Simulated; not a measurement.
Runs of the program on InGaN2. Symmetry: P3m1, No. 156, trigonal system. Conventional cell: a = 3.399 Å, b = 3.399 Å, c = 5.552 Å, α = 90.00°, β = 90.00°, γ = 120.00°. Around In (site symmetry 3m) lie 4 N at 2.13 to 2.20 Å. Around Ga (site symmetry 3m) lie 4 N at 1.94 to 2.05 Å. Around N (site symmetry 3m) lie 3 Ga at 2.05 Å and 1 In at 2.20 Å. N (site symmetry 3m) is surrounded by 1 Ga at 1.94 Å and 3 In at 2.13 Å. The cell comes from a database or a generator and needn't be the stable form of this composition.

| task | level | cutoff (eV) | basis error allowed | gap on the mesh (eV) | pressure (GPa) | largest force (eV/Å) |
| --- | --- | --- | --- | --- | --- | --- |
| band structure | PBEsol | 393 | 0.002 eV/atom | 0.19 | -5.2 | 0.06 |
| band structure | r2SCAN | 393 | 0.002 eV/atom | 0.56 | -4.8 | 0.06 |
| band structure | LDA | 394 | 0.002 eV/atom | (b) | (a) | 0.07 |
| single point | PBEsol | 426 | 0.001 eV/atom | 0.19 | -5.2 | 0.06 |

Alike in all rows: potentials or basis all-electron LAPW, scalar-relativistic; no spin polarisation; cell as given; k mesh 9 × 9 × 5; smearing fermi-dirac 0.05 eV.

Task: Estimate the missing entries.

Result: (a) -9.3; (b) 0.22.

Caveats: spin-orbit coupling is left out, which moves the levels of the heavy elements; an odd mesh through Γ misses points on the zone boundary, where band edges often lie (some runs).

A k mesh can miss the band edges, and the runs leave out spin-orbit coupling on Ga, In.

Not every run made on this cell is shown here.

Wall time of the runs with 4 atoms in the input: LDA band structure, 37 s; PBEsol band structure, 38 s; r2SCAN band structure, 40 s; PBEsol single point, 43 s. They ran on 2 threads of AMD EPYC 7R43 (Zen 3) or Arm Neoverse V2. Launch command: `dft run input.yaml --threads 2 --pin off --max-ram 8192MiB --backend cpu --events-out ev --progress --plain --runs-dir out`. Each time covers all that its run computed. The hosts were shared, so the times are rough. The program was a development build.
